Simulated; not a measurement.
The system is NaNiO2.

```
Ni Na O
1.0
     1.47259    0.85020    5.17285
    -1.47259    0.85020    5.17285
     0.00000   -1.70040    5.17285
Ni Na O
1 1 2
Direct
  0.00000 0.00000 0.00000
  0.50000 0.50000 0.50000
  0.73103 0.73103 0.73103
  0.26897 0.26897 0.26897
```

Measurements of this composition are mostly on another form, of space group No. 12.

```yaml
Program: an electronic-structure code
Task: single point
Functional: PBE
Potentials_or_basis: built-in PAW
Cutoff: "420 eV (not typed: the program's choice for these potentials)"
k_mesh: 10 × 10 × 10
Occupations: fermi-dirac, width 0.05 eV
Spin: collinear spin, ferromagnetic start
Starting_moments: "[1.0, 0.0, 0.0, 0.0] μB"
```

On this cell: pressure 5.8 GPa; largest force 0.024 eV/Å; net moment 1.00 μB per cell; site moments Ni +0.77; Na +0.01; O +0.09 μB; band gap on the k mesh none (metal or under the smearing width).

The same run follows on a disturbed copy (atoms moved at random, drawn with an rms of 0.05 Å):

```
CELL_PARAMETERS angstrom
1.47259 0.85020 5.17285
-1.47259 0.85020 5.17285
0.00000 -1.70040 5.17285
ATOMIC_POSITIONS crystal
Ni 0.99053 0.98868 0.02873
Na 0.51330 0.51951 0.46957
O 0.73928 0.74682 0.71417
O 0.26218 0.28071 0.26000
```

Q: What does the disturbed cell give?

A: The energy (extrapolated to zero smearing) moves by +26.9 meV/atom; pressure 5.4 GPa; largest force 1.714 eV/Å; net moment 1.00 μB per cell; site moments Ni +0.76; Na +0.01; O +0.09 μB; band gap on the k mesh none (metal or under the smearing width).

Forces on the atoms (eV/Å):
```
Ni  -0.299  1.545 -0.680
Na  -0.034 -0.146  0.079
O    0.138 -0.872 -0.018
O    0.195 -0.528  0.620
```

Stress tensor (GPa, compression positive):
```
 6.19  0.53  0.10
 0.53  5.97 -0.70
 0.10 -0.70  4.07
```

Caveats: a cell with one magnetic atom can't hold antiferromagnetic order, which such compounds often take; semilocal functionals often make such compounds metallic where correlation or magnetic order opens a gap, which also shifts bond lengths.

Of two timed runs behind this (PBE single point; inputs of 4 atoms), the shorter took 13 s of wall time and the longer 2.1 min, on one thread of Intel Xeon at 2.3 GHz. Launch command: `dft run input.yaml --threads 1 --pin off --max-ram 3584MiB --backend cpu --events-out ev --progress --plain --runs-dir out`. The hosts were shared, so the times are rough. The program was a development build.
